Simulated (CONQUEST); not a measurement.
PbS (Galena):

```
Pb S
1.0
     4.19420    0.00000    0.00000
     0.00000    4.19420    0.00000
     0.00000    0.00000    5.93150
Pb S
2 2
Direct
  0.00000 0.00000 0.00000
  0.50000 0.50000 0.50000
  0.00000 0.00000 0.50000
  0.50000 0.50000 0.00000
```

Base run:

- Program: CONQUEST 1.3
- Functional: PBE
- Potentials or basis: PseudoDojo NC PBE, DZ, grid cutoff 120 Ha
- k mesh: 6 × 6 × 5
- Occupations: fermi-dirac, width 0.05 eV
- Spin: no spin polarisation

Its results: pressure 4.6 GPa.

Problem. The run is repeated on the same cell with these changes: potentials or basis from PseudoDojo NC PBE, DZ, grid cutoff 120 Ha to PseudoDojo NC PBE, SZ, grid cutoff 120 Ha. What comes out?

Solution. Pressure 6.5 GPa.

Caveats: the atomic basis is small; the basis of atomic orbitals isn't converged, which shifts pressures, moduli and gaps; the box holds several primitive cells, so bands are folded and the points are those of the box's own zone (some runs); the run breaks the cell's symmetry a little (some runs).

Timing: of two timed runs behind this (PBE single point), the shorter needed 12 s of wall time and the longer 24 s, on one thread of AMD EPYC 7B13 (Zen 3). Launch command: `Conquest`. The hosts were shared, so the times are rough.
